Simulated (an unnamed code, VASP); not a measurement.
# Mn3Si: VASP beside the unnamed code

The input INCAR:

```
  PREC = Accurate
  ENCUT = 520
  EDIFF = 1E-7
  ISMEAR = 0
  SIGMA = 0.1
  LREAL = False
  LASPH = True
  NELM = 150
  ALGO = Fast
  ISIF = 2
  LWAVE = False
  LCHARG = False
  ISPIN = 2
  MAGMOM = 2.67 -0.82 -0.82 0
  LORBIT = 11
  LMAXMIX = 4
  GGA = PE
  NBANDS = 34
```

Contents of KPOINTS:

```
regular mesh
0
Gamma
  16 16 16
```

Contents of POSCAR:

```
Mn3Si
1.0
    0.0000000000      2.8211339223      2.8211339223
    2.8211339223      0.0000000000      2.8211339223
    2.8211339223      2.8211339223      0.0000000000
Mn Si
3 1
Direct
    0.5000000000      0.5000000000      0.5000000000
    0.2500000000      0.2500000000      0.2500000000
    0.7500000000      0.7500000000      0.7500000000
    0.0000000000      0.0000000000      0.0000000000
```

Input for the unnamed code:

```yaml
crystal:
  lattice:
    - [0.0, 2.8211339154, 2.8211339154]
    - [2.8211339154, 0.0, 2.8211339154]
    - [2.8211339154, 2.8211339154, 0.0]
  atoms:
    - { symbol: Mn, position: [0.5, 0.5, 0.5], spin: 2.67 }
    - { symbol: Mn, position: [0.25, 0.25, 0.25], spin: -0.82 }
    - { symbol: Mn, position: [0.75, 0.75, 0.75], spin: -0.82 }
    - { symbol: Si, position: [0.0, 0.0, 0.0] }
basis:
  ecutwfc: 420
kpoints:
  mp_grid: { grid: [16, 16, 16] }
hamiltonian:
  xc: pbe
scf:
  occupations: { method: gaussian, width: 0.1 }
output:
  forces: true
  stress: true
  eigenvalues: true
  populations: true
magnetization:
  spin_polarized: true
```

Alike in both runs: task single point; functional PBE; k mesh 16 × 16 × 16; occupations gaussian, width 0.1 eV; collinear spin.

|  | VASP | unnamed code |
| --- | --- | --- |
| version | VASP 6.6.1 | unnamed code |
| potentials or method | VASP PAW PBE potentials, release 64 (Mn_pv, Si) | scalar-relativistic, plane waves, PAW |
| plane-wave cutoff (eV) | 520 | 420 |
| valence electrons in the cell | 43 | 49 |

The unnamed code gave:

* gap on the k mesh at the Fermi level (eV): none
* pressure (GPa): 0.0
* net moment per atom (μB): 0.25
* size of the moment on the site where the two differ most (μB): 2.43

Q: Which values does VASP return?

A: gap on the k mesh at the Fermi level (eV): none; pressure (GPa): 0.1; net moment per atom (μB): 0.25; size of the moment on the site where the two differ most (μB): 2.52.

Site moments also hang on the region over which each program counts them. A gap of «none» marks a metal or a gap that the smearing closes. The functional is the same, so the differences come from potentials, cutoffs and numerics. The two sets of potentials don't hold the same shells in valence.
